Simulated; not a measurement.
## Bands of Sb2Os

```
CELL_PARAMETERS angstrom
5.93810 0.00000 0.00000
0.00000 6.69610 0.00000
0.00000 0.00000 3.20440
ATOMIC_POSITIONS crystal
Sb 0.18045 0.35889 0.00000
Sb 0.81955 0.64111 0.00000
Sb 0.68045 0.14111 0.50000
Sb 0.31955 0.85889 0.50000
Os 0.00000 0.00000 0.00000
Os 0.50000 0.50000 0.50000
```

Atoms are numbered in the order listed.

The geometry is COD entry 4340967, unchecked; take it as a test cell.

No spin–orbit coupling, which matters for the heavy atoms here.

All numbers below come from DFT, PBE, all-electron LAPW, scalar-relativistic.

Numerical set-up: a Γ-centred 5×4×9 k mesh, Fermi–Dirac smearing of 0.03 eV, basis error target 0.5 meV/atom, no spin polarisation.

Points in fractions of the reciprocal vectors of this cell: Γ (0, 0, 0), X (0.5, 0, 0), S (0.5, 0.5, 0), Y (0, 0.5, 0), Z (0, 0, 0.5), U (0.5, 0, 0.5), R (0.5, 0.5, 0.5), T (0, 0.5, 0.5). The path joins them by straight lines in the order Γ–X–S–Y–Γ–Z–U–R–T; legs that retrace an earlier one aren't tabulated. Energies are in eV from the top of the valence band.

List the levels at Γ between -20 and 9 eV.

-12.68, -10.49, -9.44, -9.00, -6.52, -5.49, -4.36, -3.46, -3.29, -2.82, -2.56, -1.90, -1.72, -1.67, -1.16, -0.47, -0.44, -0.43, 2.19, 2.50, 3.46, 3.97, 4.43, 5.32, 5.34, 6.99, 7.31, 7.62, 8.50, 8.90.

List the levels at T between -20 and 9 eV.

-9.02 (×2), -8.36 (×2), -6.06 (×2), -4.06 (×2), -3.07 (×2), -2.36 (×2), -2.16 (×2), -1.72 (×2), -0.40 (×2), 1.11 (×2), 1.47 (×2), 2.92 (×2), 5.33 (×2), 5.72 (×2), 5.94 (×2), 6.87 (×2), 8.09 (×2).

List the levels at Z between -20 and 9 eV.

-9.41 (×2), -7.91 (×2), -5.51 (×2), -4.32 (×2), -3.12 (×2), -2.75 (×2), -2.59 (×2), -1.38 (×2), -0.62 (×2), 1.10 (×2), 2.08 (×2), 3.25 (×2), 3.54 (×2), 4.16 (×2), 8.19 (×2).

What is the band gap?

0.35 eV, indirect from R (0.5, 0.5, 0.5) to the line Γ–Z (0, 0, 0.5) (so small a gap may close at points that the mesh and path miss).

Kohn–Sham gaps of semilocal functionals usually fall short of measured ones.

Cost: the run behind this (6 atoms in its input) took 1.7 min on 2 threads (processor not recorded). The program was a development build.
